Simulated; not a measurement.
K3H5Pt: ³⁹K NMR of the central transition

Cell: a Materials Project structure (computed, not necessarily an observed phase), atoms as given.

```cif
data_K3H5Pt
_symmetry_space_group_name_H-M 'P4/mbm'
_symmetry_Int_Tables_number 127
_cell_length_a 7.3601
_cell_length_b 7.3601
_cell_length_c 5.7141
_cell_angle_alpha 90.000
_cell_angle_beta 90.000
_cell_angle_gamma 90.000
loop_
_atom_site_label
_atom_site_type_symbol
_atom_site_symmetry_multiplicity
_atom_site_Wyckoff_symbol
_atom_site_fract_x
_atom_site_fract_y
_atom_site_fract_z
K1 K 2 a 0.5000 0.5000 0.0000
K3 K 4 h 0.1838 0.6838 0.5000
H7 H 2 b 0.5000 0.5000 0.5000
H9 H 8 k 0.6131 0.1131 0.7986
Pt Pt 2 d 0.5000 0.0000 0.0000
```

One atom of each set is listed.

Level of theory: DFT, r2SCAN, plane waves and PAW, scalar-relativistic, 500 eV cutoff, Γ-centred 4×4×5 k-points, Fermi–Dirac smearing 0.05 eV.

³⁹K has I = 3/2 and Q = 60.30 mb (Pyykkö 2018); at 28.2 T its Larmor frequency is ν₀ = 56.1 MHz. Only the quadrupole interaction is simulated: positions count from each site's isotropic chemical shift, and J coupling is left out, as are shift anisotropy and dipolar coupling, which fast spinning averages.

(1) What does the ³⁹K spectrum (fast magic-angle spinning) show for each site?

Answers

(1) 

| site | first shell | C_Q (MHz) | η | P_Q (MHz) | δ_QIS (ppm) | breadth (kHz) |
| --- | --- | --- | --- | --- | --- | --- |
| K1 | 10 H at 2.86–3.18 Å | -1.32 | 0.00 | 1.32 | -13.7 | 1.65 |
| K3 | 8 H at 2.69–2.82 Å | -1.75 | 0.20 | 1.77 | -24.8 | 3.14 |

δ_QIS = −(ν_Q²/30ν₀²)[I(I+1) − 3/4](1 + η²/3) × 10⁶ ppm with ν_Q = 3|C_Q|/[2I(2I−1)]; it falls as 1/B₀² in ppm, and the breadth as 1/B₀ in kHz.

An axis of threefold or higher order runs through K1, so V_zz lies along it and η is zero.

The run took 29 s of wall time (29 s of CPU time) and 1.2 GiB at its peak, on 1 thread of Intel Xeon 6975P-C (Granite Rapids) (x86_64; 24 cores open to the job, memory cap 2.5 GiB, no GPU), a shared host with a load of 0.5 a core.
